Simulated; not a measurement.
## What strain does to CsCl (Fm-3m)

CsCl (Fm-3m) from a database of computed structures, relaxed with r2SCAN in a PAW code. The symmetry is Fm-3m (No. 225, cubic); a = 7.004 Å in the conventional setting, 42.95 Å³ an atom. Cs has 6 Cl at 3.50 Å; Cl has 6 Cs at 3.50 Å.

The axes x, y and z are those of this cell:
```
Cs Cl
1.0
     0.00000    3.50210    3.50210
     3.50210    0.00000    3.50210
     3.50210    3.50210    0.00000
Cs Cl
1 1
Direct
  0.00000 0.00000 0.00000
  0.50000 0.50000 0.50000
```

Unstrained: The PBE gap is indirect, 4.926 eV (X to Γ), below the direct gap of 4.947 eV at Γ. The r2SCAN gap is indirect, 5.486 eV (X to Γ), below the direct gap of 5.511 eV at Γ. With HSE06 the valence top lies at X and the conduction bottom at Γ, 6.170 eV higher; the smallest vertical gap, at Γ, is 6.198 eV. Meshes: PBE 6×6×6, r2SCAN 6×6×6, HSE06 4×4×4. Strains are changes of length per length. After each strain the atoms were relaxed again with r2SCAN within the symmetry that the strain leaves, so tilts or polar shifts that break it weren't tested; points keep the names that they have in the unstrained zone. The values are computed, spin-unpolarised, and not measurements.

Changes of the least gap in eV (an overlap counts as a negative gap):

| strain | volume change (%) | space group | PBE | r2SCAN | HSE06 | G0W0@PBE (mesh) | energy rise, r2SCAN (meV/atom) |
| --- | --- | --- | --- | --- | --- | --- | --- |
| uniaxial +2.06 % along x | +2.1 | I4/mmm | -0.076 | -0.076 | -0.079 | -0.06 | 1.7 |
| uniaxial -3.97 % along y | -4.0 | I4/mmm | -0.001 | -0.011 | -0.010 | -0.05 | 8.9 |
| biaxial +3.29 % in x and y, z held | +6.7 | I4/mmm | -0.220 | -0.219 | -0.231 | -0.17 | 9.3 |
| epitaxial -1.81 % in the xy plane, free normal strain +0.54 % | -3.1 | I4/mmm | +0.052 | +0.047 | +0.046 | +0.02 | 3.7 |

Unstrained, G0W0@PBE with 358 empty bands, a screening cutoff of 150 eV and a 4×4×4 mesh gives 7.42 eV on its mesh; the band count follows the volume. G0W0 values are finite-basis, finite-mesh values.

Uniaxial +2.06 % along x, other directions held. HSE06: the gap goes from 6.170 to 6.091 eV (-0.079 eV). Stress change with r2SCAN, compression positive: xx -0.60, yy -0.09, zz -0.09 GPa.

Uniaxial -3.97 % along y, other directions held. HSE06: the gap goes from 6.170 to 6.160 eV (-0.010 eV). Stress change with r2SCAN, compression positive: xx +0.20, yy +1.81, zz +0.20 GPa.

Biaxial +3.29 % in x and y, z held. HSE06: the gap goes from 6.170 to 5.939 eV (-0.231 eV). Stress change with r2SCAN, compression positive: xx -0.98, yy -0.98, zz -0.28 GPa.

Epitaxial -1.81 % in the xy plane, free normal strain +0.54 %. HSE06: the gap goes from 6.170 to 6.216 eV (+0.046 eV). Stress change with r2SCAN, compression positive: xx +0.77, yy +0.77, zz -0.01 GPa.

Spin-orbit coupling is left out.

The meshes of the hybrids are coarse, so their gaps aren't converged to the digits shown.

Cost: 20 timed runs behind this (inputs of 2 atoms) took 0.7 s to 2.1 min of wall time each (median 11 s), on 4 threads of Arm Neoverse V1. For example: PBE single point (5 runs), 0.7 to 1 s each; r2SCAN single point (5 runs), 1.6 to 2.3 s each; HSE06 single point (5 runs), 20 to 24 s each. Launch command: `dft run input.yaml --threads 4 --pin off --max-ram 5529MiB --backend cpu --events-out ev --progress --plain --runs-dir out`. The times give a sense of scale, and aren't a controlled comparison. The hosts were shared with other jobs. The program was a development build.
